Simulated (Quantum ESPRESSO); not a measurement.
YZn under changes of volume

One of the cells (26.013 Å³/atom); the others are scaled copies at fixed shape and fractional positions:

```
CELL_PARAMETERS angstrom
0.00000 2.96299 2.96299
2.96299 0.00000 2.96299
2.96299 2.96299 0.00000
ATOMIC_POSITIONS crystal
Y 0.00000 0.00000 0.00000
Zn 0.50000 0.50000 0.50000
```

The cell comes from a database or a generator and needn't be the stable form of this composition.

```yaml
Program: Quantum ESPRESSO 7.5
Functional: PBE
Potentials_or_basis: SSSP 1.3 efficiency PBE
Cutoff: 748 eV
Density_cutoff: 5987 eV
k_mesh: 8 × 8 × 8
Occupations: fermi-dirac, width 0.05 eV
Spin: no spin polarisation
```

```csv
volume (Å³/atom),energy over the lowest point (meV/atom),pressure (GPa)
24.452,15.03,3.4
24.972,6.03,2.1
25.493,1.15,0.9
26.013,0.00,-0.2
26.533,2.23,-1.2
27.053,?,?
27.574,15.48,-2.9
```

**Question.** What does the run at 27.053 Å³/atom give?

**Answer.** Energy over the lowest point 7.48 meV/atom; pressure -2.1 GPa.

Worked out: A Birch-Murnaghan fit of order 3 (a polynomial in V^(-2/3)) to the other rows has its minimum at 25.92 Å³/atom with B0 = V·E''(V) = 52 GPa and B' = 4.1. It gives 7.48 meV/atom at 27.053 Å³/atom, against the run's 7.48, and -dE/dV = -2.1 GPa, against -2.1.

Energies are extrapolated to zero smearing.

Timing: 7 timed runs behind this (PBE single point; inputs of 2 atoms) took 23 to 27 s of wall time each (median 25 s), on one thread of Intel Xeon Platinum 8488C (Sapphire Rapids). Launch command: `OMP_NUM_THREADS=1 pw.x -in pw.in > pw.out`. The hosts were shared with other jobs, which can slow a run.
